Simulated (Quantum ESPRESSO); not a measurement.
Here is a Quantum ESPRESSO 7.5 calculation.

Contents of pw.in:

```
&CONTROL
  calculation = 'relax'
  prefix = 'pwscf'
  outdir = './tmp'
  pseudo_dir = './pseudo'
  tprnfor = .true.
  disk_io = 'low'
  nstep = 40
  forc_conv_thr = 0.0004
  etot_conv_thr = 1d-05
/
&SYSTEM
  ibrav = 0
  nat = 2
  ntyp = 2
  ecutwfc = 70
  nbnd = 20
  input_dft = 'wc'
  occupations = 'smearing'
  smearing = 'fd'
  degauss = 0.00734986
/
&ELECTRONS
  conv_thr = 4d-10
  electron_maxstep = 120
  mixing_beta = 0.5
/
&IONS
  ion_dynamics = 'bfgs'
/
ATOMIC_SPECIES
Sr    87.6200 38_Sr_10_2.3_2.5_pbe_n_v1.0.upf
Te   127.6000 52_Te_16_2.3_2.3_pbe_n_v1.0.upf
CELL_PARAMETERS angstrom
   4.0879160000    0.0000000000    0.0000000000
   0.0000000000    4.0879160000    0.0000000000
   0.0000000000    0.0000000000    4.0879160000
ATOMIC_POSITIONS crystal
Sr     0.9823544100    0.0108392200    0.0344746500
Te     0.5176455900    0.4891607800    0.4655253500
K_POINTS automatic
4 4 4 0 0 0
```

Potentials or basis: SPMS 1.0 PBE.

Launch:

```console
$ OMP_NUM_THREADS=1 pw.x -in pw.in > pw.out
```

Estimate the energy gained by relaxing.

20.6 meV/atom.

Final structure:
```yaml
crystal:
  lattice:
    - [4.08792, 0.00000, 0.00000]
    - [0.00000, 4.08792, 0.00000]
    - [0.00000, 0.00000, 4.08792]
  atoms:
    - { symbol: Sr, position: [0.00155, 0.99870, 0.00132] }
    - { symbol: Te, position: [0.49845, 0.50130, 0.49868] }
```

Caveat: the k mesh is coarse (spacing up to 0.38 Å⁻¹), so the values aren't converged. The run has no spin-orbit coupling, so splittings on Te are missing.

Run time: the WC relaxation behind this (2 atoms in its input) took 4.2 min of wall time on one thread of Intel Xeon Platinum 8488C (Sapphire Rapids). The host was shared, so the time is rough.
